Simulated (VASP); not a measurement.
The system is VH2.

```
V H
1.0
     0.00000    2.13550    2.13550
     2.13550    0.00000    2.13550
     2.13550    2.13550    0.00000
V H
1 2
Direct
  0.00000 0.00000 0.00000
  0.75000 0.75000 0.75000
  0.25000 0.25000 0.25000
```

* Program: VASP 6.6.1
* Task: single point
* Functional: PBE
* Potentials or basis: VASP PAW PBE potentials, release 64 (V_sv, H)
* Cutoff: 520 eV
* k mesh: 11 × 11 × 11
* Occupations: fermi-dirac, width 0.05 eV
* Spin: collinear spin, ferromagnetic start
* Starting moments: [2.0, 0.0, 0.0] μB

On this cell: pressure -6.8 GPa; largest force zero by symmetry; net moment 0.00 μB per cell; band gap on the k mesh none (metal or under the smearing width).

The same run follows on a disturbed copy (atoms moved at random, drawn with an rms of 0.05 Å):

```
V H
1.0
     0.00000    2.13550    2.13550
     2.13550    0.00000    2.13550
     2.13550    2.13550    0.00000
V H
1 2
Direct
  0.99097 0.98684 0.02049
  0.74681 0.73835 0.75060
  0.23317 0.26254 0.25542
```

**Question.** What does the disturbed cell give?

**Answer.** The energy (extrapolated to zero smearing) moves by +6.1 meV/atom; pressure -6.6 GPa; largest force 0.449 eV/Å; net moment 0.00 μB per cell; band gap on the k mesh none (metal or under the smearing width).

Forces in eV/Å, atoms in the order of the input:
```
V   -0.043 -0.358  0.268
H    0.234  0.117 -0.063
H   -0.191  0.241 -0.205
```

Stress tensor (GPa, compression positive):
```
-6.52 -0.67  0.59
-0.67 -6.61 -2.09
 0.59 -2.09 -6.53
```

Timing: of two timed runs behind this (PBE single point; inputs of 3 atoms), the shorter took 30 s of wall time and the longer 3.9 min, on one MPI rank of Intel Xeon Platinum 8559C (Emerald Rapids). Launch command: `mpirun -np 1 vasp_std > vasp.out`. The hosts were shared, so the times are rough.
